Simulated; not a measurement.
**Se: stiffness from a series of strains**

```yaml
crystal:
  lattice:
    - [4.35517, 0.00000, 0.00000]
    - [-2.17758, 3.77169, 0.00000]
    - [0.00000, 0.00000, 4.94945]
  atoms:
    - { symbol: Se, position: [0.21700, 0.00000, 0.16667] }
    - { symbol: Se, position: [0.00000, 0.21700, 0.83333] }
    - { symbol: Se, position: [0.78300, 0.78300, 0.50000] }
```

Atoms are numbered in the order listed.

The cell is COD entry 9008579, as deposited and not checked against the literature; nothing was relaxed.

Level of theory: DFT, LDA, all-electron LAPW, scalar-relativistic.

The runs use a Γ-centred 8×8×6 k mesh, Fermi–Dirac smearing of 0.03 eV, basis error target 0.5 meV/atom, no spin polarisation.

The strain is applied along the Cartesian axes of the cell as listed (the other components stay zero). Fractional coordinates are held (clamped ions).

σ is the change of stress from the unstrained cell, whose pressure is 1.38 GPa (positive in compression); in σ tension is positive, so slopes are stress–strain coefficients at that pressure.

Only quantities that a quadratic follows smoothly over the whole series are listed; rougher ones are left out.

```csv
εxx = εyy,σzz (GPa),σxx (GPa)
-0.0300,-4.45,-2.81
-0.0200,-2.82,-1.81
-0.0100,-1.34,-0.87
0.0000,0.00,0.00
0.0200,2.32,1.57
0.0300,3.31,2.28
```

Problem. Fit the series and read off the stiffness at zero strain.

Solution. Least-squares fits y = p0 + p1 x + p2 x² to the rows give σzz (GPa): p1 = 129, p2 = -640; σxx (GPa): p1 = 84.7, p2 = -300. So C13 + C23 = 129 GPa and C11 + C12 = 85 GPa, for these axes.

Problem. One run, at εxx = εyy = 0.0100, is withheld. Predict its row.

Solution. The fits give 1.23, 0.82; the run gave 1.22, 0.81.

Cost: 7 timed runs behind this (inputs of 3 atoms) took 66 s to 2.5 min of wall time each (median 2.1 min), on one thread of various Arm Neoverse and Intel Xeon processors. Launch command: `dft run input.yaml --threads 1 --pin off --max-ram 6144MiB --backend cpu --events-out ev --progress --plain --runs-dir out`. The hosts were shared, and the program was a development build.
